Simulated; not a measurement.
# FeSb (P6_3/mmc): notebook

One crystal, FeSb, is run at these levels: revPBE, BLYP; tasks: band structure.

Program: an electronic-structure code. These are calculated values, not measurements. Logs are shortened: lines on timing, memory, paths and dates and some standing lists are left out, and cuts for length are marked.

**1. The crystal as given**

It takes space group P6_3/mmc (No. 194, hexagonal). Conventional cell: a = 4.060 Å, b = 4.060 Å, c = 5.130 Å, α = 90.00°, β = 90.00°, γ = 120.00°. Sb (site symmetry -6m2) has 6 Fe at 2.67 Å as nearest neighbours. Fe (site symmetry -3m) has 2 Fe at 2.56 Å and 6 Sb at 2.67 Å as nearest neighbours.

**2. Band structure, revPBE, collinear spin, ferromagnetic start**

Input file input.yaml:

```yaml
crystal:
  lattice:
    - [4.06, 0.0, 0.0]
    - [-2.03, 3.5160631394, 0.0]
    - [0.0, 0.0, 5.13]
  atoms:
    - { symbol: Sb, position: [0.6666666667, 0.3333333333, 0.75] }
    - { symbol: Sb, position: [0.3333333333, 0.6666666667, 0.25] }
    - { symbol: Fe, position: [0.0, 0.0, 0.5], spin: 3.0 }
    - { symbol: Fe, position: [0.0, 0.0, 0.0], spin: 3.0 }
hamiltonian:
  xc: revpbe
  pseudopotentials: { kind: paw }
magnetization:
  spin_polarized: true
kpoints:
  mp_grid: { grid: [8, 8, 5] }
  band_path:
    path:
      - [[0.0, 0.0, 0.0], [0.5, 0.0, 0.0], [0.3333333333, 0.3333333333, 0.0], [0.0, 0.0, 0.0], [0.0, 0.0, 0.5], [0.5, 0.0, 0.5], [0.3333333333, 0.3333333333, 0.5], [0.0, 0.0, 0.5]]
      - [[0.5, 0.0, 0.5], [0.5, 0.0, 0.0]]
      - [[0.3333333333, 0.3333333333, 0.0], [0.3333333333, 0.3333333333, 0.5]]
    npoints: 14
scf:
  occupations: { method: fermi_dirac, width: 0.05 }
  n_extra_bands: 10
output:
  forces: true
  stress: true
  eigenvalues: true
  fatbands: true
```

Potentials or basis: built-in PAW.

Command:

```sh
$ dft run input.yaml --threads 2 --pin off --max-ram 5632MiB --backend cpu --events-out ev --progress --plain --runs-dir out
```

Output:

```text
Warning: RAYON_NUM_THREADS=2 ignored (pool sized by the plan → 2); use --threads N
scf.n_extra_bands = 10 over 31 filled bands (N_el = 62.0): the run solves 41 bands
Engine: dft, x86_64-unknown-linux-gnu
Pseudopotentials: kind: paw
Pseudopotential: Sb, paw, valence charge 15, recommended cutoff 420 eV (normal), Sb.paw
Pseudopotential: Fe, paw, valence charge 16, recommended cutoff 420 eV (normal), Fe.paw
Functional definition: revPBE
  parameter kappa = 1.245
  parameter beta = 0.06672455060314922
  exchange = pbe_x(kappa = kappa, mu = beta*pi^2/3)
  correlation = pbe_c(beta = beta)
Crystal: 4 atoms, lattice volume = 73.232 Å³
Basis set: ecut = 420 eV, 1421 PW (Γ), exchange–correlation on 60×60×72 points (8 copies of the dense FFT grid, shifted against one another)
Bands: 41, of which v1, the nominal top of the filled ones, is band 31 counted from 1 (30 counted from 0)
Symmetry: 24 space group operations
Space group: P63/mmc (ITA 194), of the structure as read, at distance tolerance 4.2e-5 Å
Magnetic group: BNS 194.263 (UNI 1493), of the structure as read, at distance tolerance 4.2e-5 Å
k-points: 30 of 320
Non-local potential: Sb, projectors of the file, l = 0: 2, l = 1: 2, l = 2: 2, l = 3: 2
Non-local potential: Fe, projectors of the file, l = 0: 3, l = 1: 2, l = 2: 3, l = 3: 1
PAW form: soft (Blöchl's): semilocal exchange-correlation on the pseudo side does not see the compensation charge
PAW frozen core: Sb, regenerated for the run's functional, and the local potential with it (the file was generated under x = pbe(κ = 0.804, μ = 0.2195149727645171), c = pbe(β = 0.06672455060314922))
PAW frozen core: Fe, regenerated for the run's functional, and the local potential with it (the file was generated under x = pbe(κ = 0.804, μ = 0.2195149727645171), c = pbe(β = 0.06672455060314922))
PAW one-centre angular grid: Sb, 590 points (default); XC on 64 Gauss nodes
PAW one-centre angular grid: Fe, 590 points (default); XC on 64 Gauss nodes
Initial density: superposition of atomic densities (chi_scale 0.1, normalization cell)
Starting moments: Σ|m| = 6 μB on 2 of 4 sites
Initial wavefunctions: pseudopotential atomic-orbital guess
Functional: x = revpbe(κ = 1.245, μ = 0.2195149727645171), c = pbe(β = 0.06672455060314922)
iter 1 solved again at ethr=1.90e-3 eV; its pass at ethr=3.10e-3 eV (dr2=1.18e0 eV) is discarded
SCF iter   1: F=—  HF=-21947.043078 eV  |F-HF|=—  |Δ(HF+E_count)|=         —  Δρ=4.25e-2 (↑4.25e-2 ↓4.18e-2)  dr2=1.19e0  dr2_m=9.96e-1  M=4.107 μB ∫|m|=4.693 μB  β_m=0.30  ethr=1.90e-3  ⟨swp⟩=1.0  Hψ=12732  notcnv=0
Mixer restart at iter 1: flushing history
preconditioner: auto → Kerker (q_TF=auto, 2.654 Å⁻¹)  [metal: Δε(μ)=0.017 eV  Ē_g=18.431 eV  σ=0.050 eV  W_gap=0.09  n_scr=22 (ndim 8)  ℏωp=29.4 eV  f_vac=0.000  D(μ)=5.45/eV (n_scr^D=58)]
spin=Collinear: Kerker preconditioning applied to the charge; magnetization (m = ρ↑ − ρ↓) channel mixes plain (no charge-response kernel on spin).
SCF iter   2: F=—  HF=-21947.718851 eV  |F-HF|=—  |Δ(HF+E_count)|=   6.76e-1  Δρ=4.03e-2 (↑3.15e-2 ↓4.03e-2)  dr2=1.17e0  dr2_m=7.35e-1  M=3.890 μB ∫|m|=4.510 μB  β_m=0.64  ethr=1.90e-3  ⟨swp⟩=2.0  Hψ=2997  notcnv=0
SCF iter   3: F=—  HF=-21949.116833 eV  |F-HF|=—  |Δ(HF+E_count)|=    1.40e0  Δρ=2.78e-2 (↑2.78e-2 ↓1.62e-2)  dr2=3.25e-1  dr2_m=2.56e-1  M=3.154 μB ∫|m|=3.837 μB  β_m=0.82  ethr=1.89e-3  ⟨swp⟩=3.0  Hψ=4548  notcnv=0  defer=50
SCF iter   4: F=—  HF=-21948.703469 eV  |F-HF|=—  |Δ(HF+E_count)|=   4.13e-1  Δρ=5.08e-3 (↑5.08e-3 ↓4.37e-3)  dr2=1.85e-2  dr2_m=8.04e-3  M=2.698 μB ∫|m|=3.372 μB  β_m=0.78  ethr=5.23e-4  ⟨swp⟩=3.0  Hψ=5492  notcnv=0  defer=165
SCF iter   5: F=—  HF=-21948.848906 eV  |F-HF|=—  |Δ(HF+E_count)|=         —  Δρ=9.69e-3 (↑5.30e-3 ↓9.69e-3)  dr2=1.39e-1  dr2_m=4.34e-3  M=2.837 μB ∫|m|=3.477 μB  β_m=0.78  ethr=2.99e-5  ⟨swp⟩=2.0  Hψ=4793  notcnv=0  defer=165
Mixer restart at iter 5: flushing history
SCF iter   6: F=—  HF=-21948.935083 eV  |F-HF|=—  |Δ(HF+E_count)|=   8.62e-2  Δρ=1.05e-2 (↑1.05e-2 ↓3.86e-3)  dr2=2.46e-2  dr2_m=2.86e-2  M=2.997 μB ∫|m|=3.638 μB  β_m=0.70  ethr=2.99e-5  ⟨swp⟩=3.0  Hψ=5289  notcnv=0  defer=165
SCF iter   7: F=—  HF=-21948.910483 eV  |F-HF|=—  |Δ(HF+E_count)|=   2.46e-2  Δρ=5.81e-3 (↑9.75e-4 ↓5.81e-3)  dr2=3.02e-2  dr2_m=6.04e-3  M=2.996 μB ∫|m|=3.639 μB  β_m=0.54  ethr=2.99e-5  ⟨swp⟩=2.0  Hψ=5234  notcnv=0  defer=166
SCF iter   8: F=—  HF=-21948.913979 eV  |F-HF|=—  |Δ(HF+E_count)|=   3.50e-3  Δρ=3.88e-3 (↑3.88e-3 ↓1.38e-3)  dr2=1.23e-2  dr2_m=1.19e-3  M=3.054 μB ∫|m|=3.710 μB  β_m=0.69  ethr=2.99e-5  ⟨swp⟩=2.2  Hψ=4632  notcnv=0  defer=166
SCF iter   9: F=—  HF=-21948.911478 eV  |F-HF|=—  |Δ(HF+E_count)|=   2.50e-3  Δρ=2.42e-3 (↑2.42e-3 ↓5.97e-4)  dr2=3.49e-3  dr2_m=6.98e-4  M=3.058 μB ∫|m|=3.713 μB  β_m=0.54  ethr=1.99e-5  ⟨swp⟩=1.7  Hψ=2869  notcnv=0  defer=166
SCF iter  10: F=—  HF=-21948.910202 eV  |F-HF|=—  |Δ(HF+E_count)|=   1.28e-3  Δρ=8.69e-4 (↑8.69e-4 ↓2.79e-4)  dr2=6.09e-4  dr2_m=6.49e-5  M=3.064 μB ∫|m|=3.722 μB  β_m=0.43  ethr=5.63e-6  ⟨swp⟩=2.0  Hψ=3119  notcnv=0  defer=166
SCF iter  11: F=—  HF=-21948.910023 eV  |F-HF|=—  |Δ(HF+E_count)|=   1.79e-4  Δρ=1.46e-4 (↑1.46e-4 ↓3.06e-5)  dr2=1.22e-5  dr2_m=3.62e-6  M=3.067 μB ∫|m|=3.725 μB  β_m=0.71  ethr=9.83e-7  ⟨swp⟩=2.0  Hψ=2983  notcnv=0  defer=166
SCF iter  12: F=—  HF=-21948.910024 eV  |F-HF|=—  |Δ(HF+E_count)|=   1.28e-6  Δρ=3.47e-5 (↑3.00e-5 ↓3.47e-5)  dr2=3.52e-6  dr2_m=2.22e-8  M=3.068 μB ∫|m|=3.726 μB  β_m=0.86  ethr=1.97e-8  ⟨swp⟩=2.0  Hψ=3704  notcnv=0  defer=166
SCF iter  13: F=—  HF=-21948.910025 eV  |F-HF|=—  |Δ(HF+E_count)|=   3.38e-7  Δρ=8.06e-6 (↑8.06e-6 ↓7.32e-6)  dr2=1.70e-7  dr2_m=1.11e-9  M=3.067 μB ∫|m|=3.726 μB  β_m=0.93  ethr=5.68e-9  ⟨swp⟩=2.0  Hψ=2992  notcnv=0  defer=166
SCF iter  14: F=—  HF=-21948.910025 eV  |F-HF|=—  |Δ(HF+E_count)|=   2.55e-8  Δρ=5.09e-6 (↑1.35e-6 ↓5.09e-6)  dr2=2.53e-8  dr2_m=3.27e-9  M=3.067 μB ∫|m|=3.726 μB  β_m=0.96  ethr=2.74e-10  ⟨swp⟩=2.0  Hψ=3125  notcnv=0  defer=166
SCF iter  15: F=-21948.910025 eV  HF=-21948.910025 eV  |F-HF|=4.21e-8  |Δ(HF+E_count)|=   1.33e-8  Δρ=5.35e-6 (↑2.46e-6 ↓5.35e-6)  dr2=4.61e-8  dr2_m=1.60e-9  M=3.067 μB ∫|m|=3.726 μB  ethr=4.09e-11  ⟨swp⟩=7.5  Hψ=9332  notcnv=0
SCF 1 converged in 15 iterations: F = -21948.910025 eV  dr2 = 4.61e-8
NSCF: frozen V_eff on 129 k-points
SCF converged after 15 iterations
Magnetization: 3.0675 μB (32.5337 up, 29.4663 down)
Absolute magnetization: 3.7279 μB (∫|ρ↑−ρ↓|, with the PAW one-centre terms)
Spin contamination: 0.1279 ħ² per cell (⟨S²⟩ above its minimum at these occupations)
Per-site moments (μB) at R_I (Å): [(-0.07071934941376226, 1.1021811334739477), (-0.07071934941376251, 1.102181133473948), (1.6631968758029976, 1.0580625), (1.6631968758029976, 1.0580625)]
Free energy (F): -21948.910025 eV
Harris-Foulkes:  -21948.910025 eV  (|F-HF|=4.21e-8)
Internal energy: -21948.871068 eV  (E = F + TS)
E sigma→0 (E₀):  -21948.890546 eV
Entropy (-TS):   -0.038957 eV (-9.739 meV/atom)
Fermi energy:    14.363242 eV
--- Per-component energies (eV) ---
  E_band       = -759.748875
  E_kinetic    = 1119.091812
  E_local      = -7974.503953  (includes V_loc(G=0)·N_el)
  E_nonlocal   = 1166.987932
  E_hartree    = 3511.677410
  E_xc         = -512.763958
  E_vxc        = -495.717961  (∫ρ·V_xc dr)
  E_paw        = -11910.299990  (= ΣΔE_a)
  E_vpaw       = -1598.980862  (= ΣTr[D̂ρ^β])
  E_aug_tail   = 0.001700  (compensation charges beyond the density's cutoff)
  E_ewald      = -7348.979566
  E_core_change = -0.082455  (= ΣΔE_core)
  E_smearing   = -0.038957  (= −TS)
  E_closure    = -0.000000  (closes the sum)
  Σ components = -21948.910025   (vs F -21948.910025, Δ=0.00e0)
--- Forces (eV/Å), atoms counted from 1 ---
  atom   1  Sb     0.00000000    -0.00000000     0.00000000
  atom   2  Sb     0.00000000     0.00000000     0.00000000
  atom   3  Fe     0.00000000    -0.00000000     0.00000000
  atom   4  Fe     0.00000000    -0.00000000    -0.00000000
  max |Σ_I F_I| component: 2.78e-17 eV/Å
--- Stress (GPa, compression-positive) ---
       -0.792747      -0.000000       0.000000
       -0.000000      -0.792747      -0.000000
        0.000000      -0.000000      -3.290679
  P = ⅓ Tr σ = -1.6254 GPa (-16.254 kbar)
--- Band table (eV; the first three rows and the last of 60) ---
  k-point 0 ↑: bands = ["-73.3301", "-73.3097", "-39.6161", "-39.4313", "-39.2721", "-39.2721", "-39.2528", "-39.2528", "-14.6727", "-14.6727", "-14.6579", "-14.6425", "-14.6207", "-14.6207", "-14.5956", "-14.5956", "-14.5939", "-14.5939", "2.0807", "6.4282", "8.7624", "10.5275", "10.5275", "11.3480", "11.8266", "11.8266", "12.6760", "12.6760", "13.2650", "13.2650", "14.9894", "14.9894", "15.0748", "17.1564", "17.1564", "17.4012", "18.2538", "19.8115", "20.7946", "20.7946", "22.6170"]
  k-point 1 ↑: bands = ["-73.3281", "-73.3117", "-39.5986", "-39.4491", "-39.2702", "-39.2702", "-39.2546", "-39.2546", "-14.6692", "-14.6692", "-14.6562", "-14.6438", "-14.6289", "-14.6289", "-14.5927", "-14.5927", "-14.5923", "-14.5923", "2.3047", "5.4173", "9.9578", "10.6734", "10.6734", "11.5173", "11.9316", "11.9316", "12.3799", "12.3799", "12.9961", "12.9961", "14.7524", "15.4893", "15.4893", "17.1215", "17.1215", "17.2210", "17.9090", "20.1422", "20.4500", "20.4500", "21.6697"]
  k-point 2 ↑: bands = ["-73.3231", "-73.3168", "-39.5526", "-39.4955", "-39.2654", "-39.2654", "-39.2594", "-39.2594", "-14.6591", "-14.6591", "-14.6522", "-14.6474", "-14.6444", "-14.6444", "-14.5902", "-14.5902", "-14.5894", "-14.5894", "2.9682", "4.0397", "11.0916", "11.0916", "11.5559", "11.7165", "11.7165", "11.8707", "12.2180", "12.2180", "12.6037", "12.6037", "14.4599", "15.4990", "16.3329", "16.3329", "16.9175", "16.9175", "19.1306", "20.1428", "20.1428", "20.2604", "20.5440"]
  k-point 29 ↓: bands = ["-71.4488", "-71.4422", "-37.5760", "-37.5135", "-37.4967", "-37.4964", "-37.4902", "-37.4899", "-14.6811", "-14.6798", "-14.6768", "-14.6545", "-14.6490", "-14.6481", "-14.6140", "-14.6110", "-14.6093", "-14.6063", "4.9219", "5.0812", "8.9942", "9.3563", "9.9057", "10.8216", "12.9152", "12.9319", "13.4742", "14.0025", "14.1614", "14.1738", "14.7283", "14.8345", "15.0993", "15.1878", "18.4162", "19.0648", "21.2010", "21.4330", "22.4387", "22.9440", "23.1683"]
```

Run time: 8.4 s. Hardware: 2 threads of AMD EPYC 9R45 (Zen 5), shared host; peak memory 0.65 GiB.

What came out:

```yaml
Free_energy: -21948.9100 eV
Pressure: -1.6 GPa
Band_gap_on_the_k_mesh: none (metal or under the smearing width)
Net_moment: 3.07 μB per cell
Absolute_moment: 3.73 μB per cell
Site_moments: Sb -0.07; Fe +1.66 μB
```

Levels at the corners of the path, in eV from the Fermi level:
Spin up:
| point | band 31 | band 32 | band 33 | band 34 | band 35 | band 36 |
| --- | --- | --- | --- | --- | --- | --- |
| Γ | 0.63 | 0.63 | 0.71 | 2.79 | 2.79 | 3.04 |
| M | -1.18 | -1.11 | -1.08 | -0.11 | 1.85 | 3.90 |
| K | -1.12 | -1.12 | -0.14 | -0.14 | 0.92 | 0.92 |
| Γ | 0.63 | 0.63 | 0.71 | 2.79 | 2.79 | 3.04 |
| A | 0.43 | 0.43 | 2.32 | 2.32 | 2.32 | 2.32 |
| L | -1.53 | -1.53 | 0.47 | 0.47 | 1.99 | 1.99 |
| H | -1.06 | -1.06 | -0.96 | -0.96 | 4.49 | 4.49 |
| A | 0.43 | 0.43 | 2.32 | 2.32 | 2.32 | 2.32 |
| L | -1.53 | -1.53 | 0.47 | 0.47 | 1.99 | 1.99 |
| M | -1.18 | -1.11 | -1.08 | -0.11 | 1.85 | 3.90 |
| K | -1.12 | -1.12 | -0.14 | -0.14 | 0.92 | 0.92 |
| H | -1.06 | -1.06 | -0.96 | -0.96 | 4.49 | 4.49 |
Spin down:
| point | band 26 | band 27 | band 28 | band 29 | band 30 | band 31 | band 32 | band 33 | band 34 | band 35 |
| --- | --- | --- | --- | --- | --- | --- | --- | --- | --- | --- |
| Γ | -1.02 | -0.35 | -0.35 | 0.61 | 0.61 | 0.95 | 0.95 | 1.98 | 2.96 | 3.60 |
| M | -2.46 | -2.07 | -0.69 | -0.36 | 0.05 | 0.10 | 0.85 | 0.96 | 1.36 | 2.81 |
| K | -1.52 | -1.49 | -0.32 | -0.32 | -0.13 | 0.85 | 0.85 | 0.93 | 0.93 | 2.03 |
| Γ | -1.02 | -0.35 | -0.35 | 0.61 | 0.61 | 0.95 | 0.95 | 1.98 | 2.96 | 3.60 |
| A | -1.78 | -0.35 | -0.35 | -0.35 | -0.35 | 0.70 | 0.70 | 3.01 | 3.01 | 3.01 |
| L | -1.75 | -0.43 | -0.43 | -0.10 | -0.10 | 0.00 | 0.00 | 1.55 | 1.55 | 2.73 |
| H | -1.36 | -0.64 | -0.64 | -0.19 | -0.19 | 0.53 | 0.53 | 0.60 | 0.60 | 4.96 |
| A | -1.78 | -0.35 | -0.35 | -0.35 | -0.35 | 0.70 | 0.70 | 3.01 | 3.01 | 3.01 |
| L | -1.75 | -0.43 | -0.43 | -0.10 | -0.10 | 0.00 | 0.00 | 1.55 | 1.55 | 2.73 |
| M | -2.46 | -2.07 | -0.69 | -0.36 | 0.05 | 0.10 | 0.85 | 0.96 | 1.36 | 2.81 |
| K | -1.52 | -1.49 | -0.32 | -0.32 | -0.13 | 0.85 | 0.85 | 0.93 | 0.93 | 2.03 |
| H | -1.36 | -0.64 | -0.64 | -0.19 | -0.19 | 0.53 | 0.53 | 0.60 | 0.60 | 4.96 |

Caveat: spin-orbit coupling is left out, which moves the levels of the heavy elements; only a ferromagnetic start was run, and an antiferromagnetic order may lie lower in energy; the PAW data sets come from PBE, with cores solved anew for the run's functional, which leaves a small shift of forces and pressure.

**3. Band structure, BLYP, collinear spin, ferromagnetic start**

Changes to input.yaml since step 2:

```diff
@@ -11,3 +11,3 @@
 hamiltonian:
-  xc: revpbe
+  xc: blyp
   pseudopotentials: { kind: paw }
```

Potentials or basis: built-in PAW.

Command:

```sh
$ dft run input.yaml --threads 2 --pin off --max-ram 5632MiB --backend cpu --events-out ev --progress --plain --runs-dir out
```

Output:

```text
Warning: RAYON_NUM_THREADS=2 ignored (pool sized by the plan → 2); use --threads N
scf.n_extra_bands = 10 over 31 filled bands (N_el = 62.0): the run solves 41 bands
[... 1 set-up line as earlier in the session ...]
[... 90 lines left out ...]
  k-point 0 ↑: bands = ["-72.4681", "-72.4473", "-38.9546", "-38.7668", "-38.5300", "-38.5300", "-38.5103", "-38.5103", "-14.2859", "-14.2859", "-14.2703", "-14.2551", "-14.2339", "-14.2339", "-14.2087", "-14.2087", "-14.2069", "-14.2069", "2.4476", "6.6379", "9.2476", "11.0242", "11.0242", "11.8557", "12.3633", "12.3633", "13.2641", "13.2641", "13.7915", "13.7915", "15.3850", "15.3850", "15.5937", "17.6255", "17.6255", "18.0206", "18.4653", "20.1320", "21.2993", "21.2993", "23.1706"]
  k-point 1 ↑: bands = ["-72.4661", "-72.4492", "-38.9368", "-38.7848", "-38.5281", "-38.5281", "-38.5122", "-38.5122", "-14.2824", "-14.2824", "-14.2687", "-14.2564", "-14.2420", "-14.2420", "-14.2057", "-14.2057", "-14.2054", "-14.2054", "2.6685", "5.7049", "10.3723", "11.1725", "11.1725", "12.0280", "12.4685", "12.4685", "12.9408", "12.9408", "13.5208", "13.5208", "15.2438", "15.9054", "15.9054", "17.4497", "17.5805", "17.5805", "18.5353", "20.4966", "20.9984", "20.9984", "22.2612"]
  k-point 2 ↑: bands = ["-72.4609", "-72.4545", "-38.8901", "-38.8320", "-38.5232", "-38.5232", "-38.5171", "-38.5171", "-14.2723", "-14.2723", "-14.2646", "-14.2600", "-14.2575", "-14.2575", "-14.2033", "-14.2033", "-14.2025", "-14.2025", "3.3217", "4.3721", "11.5984", "11.5984", "11.9895", "12.2405", "12.2405", "12.3795", "12.7551", "12.7551", "13.1390", "13.1390", "14.8489", "15.7607", "16.7563", "16.7563", "17.3528", "17.3528", "19.7360", "20.6972", "20.7445", "20.7445", "21.1610"]
  k-point 29 ↓: bands = ["-70.8570", "-70.8502", "-37.1608", "-37.0978", "-37.0575", "-37.0572", "-37.0509", "-37.0507", "-14.2914", "-14.2900", "-14.2878", "-14.2656", "-14.2593", "-14.2584", "-14.2247", "-14.2217", "-14.2200", "-14.2171", "5.1978", "5.3446", "9.5107", "9.8835", "10.4047", "11.2917", "13.2189", "13.2350", "13.7367", "14.2649", "14.4459", "14.4484", "14.9999", "15.0990", "15.3579", "15.4610", "18.7105", "19.3497", "21.6131", "21.8932", "22.8814", "23.4457", "23.6807"]
```

Wall time 7.2 s (2 threads of AMD EPYC 9R45 (Zen 5), shared host); peak memory 0.65 GiB.

Results:

* Free energy: -21978.2632 eV
* Pressure: 2.0 GPa
* Band gap on the k mesh: none (metal or under the smearing width)
* Net moment: 2.61 μB per cell
* Absolute moment: 3.17 μB per cell
* Site moments: Sb -0.06; Fe +1.42 μB

Stress tensor (GPa, compression positive):
```
2.51 0.00 0.00
0.00 2.51 0.00
0.00 0.00 1.02
```

Levels at the corners of the path, in eV from the Fermi level:
Spin up:
| point | band 29 | band 30 | band 31 | band 32 | band 33 | band 34 | band 35 | band 36 |
| --- | --- | --- | --- | --- | --- | --- | --- | --- |
| Γ | -0.92 | -0.92 | 0.68 | 0.68 | 0.89 | 2.92 | 2.92 | 3.31 |
| M | -1.55 | -1.16 | -0.98 | -0.92 | -0.90 | 0.02 | 2.01 | 4.19 |
| K | -1.33 | -0.98 | -0.94 | -0.94 | 0.06 | 0.06 | 1.03 | 1.03 |
| Γ | -0.92 | -0.92 | 0.68 | 0.68 | 0.89 | 2.92 | 2.92 | 3.31 |
| A | -1.76 | -1.76 | 0.39 | 0.39 | 2.40 | 2.40 | 2.40 | 2.40 |
| L | -1.34 | -1.34 | -1.33 | -1.33 | 0.62 | 0.62 | 2.08 | 2.08 |
| H | -1.58 | -1.58 | -0.83 | -0.83 | -0.77 | -0.77 | 4.46 | 4.46 |
| A | -1.76 | -1.76 | 0.39 | 0.39 | 2.40 | 2.40 | 2.40 | 2.40 |
| L | -1.34 | -1.34 | -1.33 | -1.33 | 0.62 | 0.62 | 2.08 | 2.08 |
| M | -1.55 | -1.16 | -0.98 | -0.92 | -0.90 | 0.02 | 2.01 | 4.19 |
| K | -1.33 | -0.98 | -0.94 | -0.94 | 0.06 | 0.06 | 1.03 | 1.03 |
| H | -1.58 | -1.58 | -0.83 | -0.83 | -0.77 | -0.77 | 4.46 | 4.46 |
Spin down:
```tsv
point	band 26	band 27	band 28	band 29	band 30	band 31	band 32	band 33	band 34	band 35
Γ	-1.04	-0.41	-0.41	0.66	0.66	0.85	0.85	1.86	3.30	3.57
M	-2.45	-2.07	-0.74	-0.43	-0.04	0.01	0.76	0.86	1.24	2.75
K	-1.60	-1.34	-0.38	-0.38	-0.18	0.77	0.77	0.88	0.88	1.99
Γ	-1.04	-0.41	-0.41	0.66	0.66	0.85	0.85	1.86	3.30	3.57
A	-1.81	-0.39	-0.39	-0.39	-0.39	0.63	0.63	2.96	2.96	2.96
L	-1.72	-0.51	-0.51	-0.17	-0.17	-0.06	-0.06	1.53	1.53	2.67
H	-1.42	-0.72	-0.72	-0.25	-0.25	0.46	0.46	0.51	0.51	4.87
A	-1.81	-0.39	-0.39	-0.39	-0.39	0.63	0.63	2.96	2.96	2.96
L	-1.72	-0.51	-0.51	-0.17	-0.17	-0.06	-0.06	1.53	1.53	2.67
M	-2.45	-2.07	-0.74	-0.43	-0.04	0.01	0.76	0.86	1.24	2.75
K	-1.60	-1.34	-0.38	-0.38	-0.18	0.77	0.77	0.88	0.88	1.99
H	-1.42	-0.72	-0.72	-0.25	-0.25	0.46	0.46	0.51	0.51	4.87
```

Caveat: spin-orbit coupling is left out, which moves the levels of the heavy elements; only a ferromagnetic start was run, and an antiferromagnetic order may lie lower in energy; the PAW data sets come from PBE, with cores solved anew for the run's functional, which leaves a small shift of forces and pressure.
